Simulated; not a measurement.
**What a change of settings does to a run on SrSi**

The cell is COD entry 1538529, as deposited and not checked against the literature; nothing was relaxed.

First run: DFT, PBE, all-electron PAW with datasets made for the crystal, scalar-relativistic.

Command: `dft run input.yaml --threads 1 --pin off --max-ram 3072MiB --backend cpu --events-out ev --progress --plain --runs-dir out` The run took 32 s on 1 thread of Arm Neoverse V1 (shared host).

```yaml
crystal:
  lattice:
    - [2.415, -5.665, 0.0]
    - [2.415, 5.665, 0.0]
    - [0.0, 0.0, 4.04]
  atoms:
    - { symbol: Sr, position: [0.64, 0.36, 0.75] }
    - { symbol: Sr, position: [0.36, 0.64, 0.25] }
    - { symbol: Si, position: [0.934, 0.066, 0.75] }
    - { symbol: Si, position: [0.066, 0.934, 0.25] }
kpoints:
  mp_grid: { grid: [8, 8, 8] }
  band_path:
    path:
      - [0.0, 0.0, 0.0]
      - [-0.5, 0.5, 0.0]
      - [-0.2954333176, 0.7045666824, 0.0]
      - [0.2954333176, 0.2954333176, 0.0]
      - [0.0, 0.0, 0.0]
      - [0.0, 0.0, 0.5]
      - [0.2954333176, 0.2954333176, 0.5]
      - [-0.2954333176, 0.7045666824, 0.5]
      - [-0.5, 0.5, 0.5]
    npoints: 8
scf:
  occupations: { method: fermi_dirac, width: 0.05 }
hamiltonian:
  xc: pbe
  pseudopotentials: { kind: all_electron, datasets: crystal }
output:
  forces: true
  stress: true
  eigenvalues: true
  efg: { contact_densities: true }
```

Result: converged; pressure 0.03 GPa; largest force 0.234 eV/Å; no gap on the k mesh; 9 SCF iterations.

The input is then changed:

```diff
@@ -10,5 +10,5 @@
     - { symbol: Si, position: [0.066, 0.934, 0.25] }
 kpoints:
-  mp_grid: { grid: [8, 8, 8] }
+  mp_grid: { grid: [3, 3, 3] }
   band_path:
     path:
```

Q: Predict the outcome of the changed run.

A: It converged; energy at zero smearing +23.6 meV/atom from the first run; pressure 0.10 GPa; largest force 0.351 eV/Å; gap on the k mesh 0.07 eV (the mesh can miss the band edges); 9 SCF iterations.

The results part of its log:

```
SCF 1 converged in 9 iterations: F = -188824.543058 eV  dr2 = 3.09e-8
  Residual-converged pass: ⟨swp⟩=4.2  Hψ=373  notcnv=0  max |occ|·‖R‖ = 6.6e-6 eV (tolerance 6.7e-6 eV)  dr2=3.13e-8  dr2_onsite=1.24e-8  max |Δocc| = 3.0e-10
  greatest PAW one-centre occupation: 0.985 electrons in one spin orbital (limit 2), on the Sr atom at site 1 (counted from 0), in its partial waves of l = 0
NSCF: frozen V_eff on 65 k-points
SCF converged after 9 iterations
Free energy (F): -188824.543058 eV
Harris-Foulkes:  -188824.543058 eV  (|F-HF|=4.28e-9)
Internal energy: -188824.531128 eV  (E = F + TS)
E sigma→0 (E₀):  -188824.537093 eV
Entropy (-TS):   -0.011931 eV (-2.983 meV/atom)
Past the cutoff: the bands carry plane waves up to 1.75 times it, of which those up to 1.5 times it add -0.000133 eV an atom, each by itself; the spheres take 0.000062 eV an atom off the energy for waves past 1.75 times it
By the cutoff:   a pressure is off by up to 0.004 GPa (1.2 times the spheres' own share and the shells' term, over an atom's volume, and 0.004 GPa: a bound that held against runs at twice the plane waves)
Past the cutoffs: a stress includes 0.0011 GPa for waves and charges beyond them, in addition to the slope of what the spheres take
In the spheres:  the bands' charges fall short by 1.5e-6 e at most (sound up to 1e-3)
Fermi energy:    8.894042 eV
--- Per-component energies (eV) ---
  The terms above E_closure are by the made datasets' own strengths, without shells solved beside the bands.
--- Forces (eV/Å), atoms counted from 1 ---
  atom   1  Sr     0.00000000     0.17837189     0.00000000
  atom   2  Sr     0.00000000    -0.17837189     0.00000000
  atom   3  Si     0.00000000    -0.35072340     0.00000000
  atom   4  Si     0.00000000     0.35072340     0.00000000
  max |Σ_I F_I| component: 5.55e-17 eV/Å
--- Stress (GPa, compression-positive) ---
       -0.146011       0.000000       0.000000
        0.000000      -1.096320       0.000000
        0.000000       0.000000       1.535942
  P = ⅓ Tr σ = 0.0979 GPa (0.979 kbar)
--- PAW observables at the nuclei: V_zz in 10²¹ V/m², potentials from the cell's mean, atoms counted from 1 ---
  atom   1  Sr V_zz =    -2.601289   η = 0.0593   by run symmetry: allowed
            electrostatic potential = -5507.809789 V   contact ρ = 401140.575957 e/Å³
  atom   2  Sr V_zz =    -2.601289   η = 0.0593   by run symmetry: allowed
            electrostatic potential = -5507.809789 V   contact ρ = 401140.575957 e/Å³
  atom   3  Si V_zz =    -3.391403   η = 0.2748   by run symmetry: allowed
            electrostatic potential = -1359.842548 V   contact ρ = 12821.712797 e/Å³
  atom   4  Si V_zz =    -3.391403   η = 0.2748   by run symmetry: allowed
            electrostatic potential = -1359.842548 V   contact ρ = 12821.712797 e/Å³
--- Band table (eV; the first three rows and the last of 8) ---
  k-point 0: bands = ["-26.3941", "-26.3452", "-8.6801", "-8.4743", "-8.4071", "-8.3895", "-8.2956", "-8.2393", "-0.4667", "3.9393", "6.9111", "7.0448", "7.5245", "8.8064", "10.1608", "10.2130", "11.7195"]
  k-point 1: bands = ["-26.3738", "-26.3493", "-8.5726", "-8.5143", "-8.4378", "-8.4367", "-8.4028", "-8.3741", "0.5216", "3.0227", "5.9670", "7.3043", "7.5285", "8.4515", "8.9193", "9.9747", "11.2701"]
  k-point 2: bands = ["-26.3852", "-26.3524", "-8.6586", "-8.5543", "-8.4257", "-8.3613", "-8.3068", "-8.2618", "-0.1128", "4.1810", "5.7482", "7.3030", "7.6108", "8.3620", "9.9433", "10.8614", "11.0649"]
  k-point 7: bands = ["-26.3677", "-26.3554", "-8.6478", "-8.5761", "-8.4599", "-8.3803", "-8.3747", "-8.3041", "0.6539", "3.0971", "5.3835", "7.4543", "7.4887", "8.6761", "9.3780", "10.3012", "11.3078"]
```
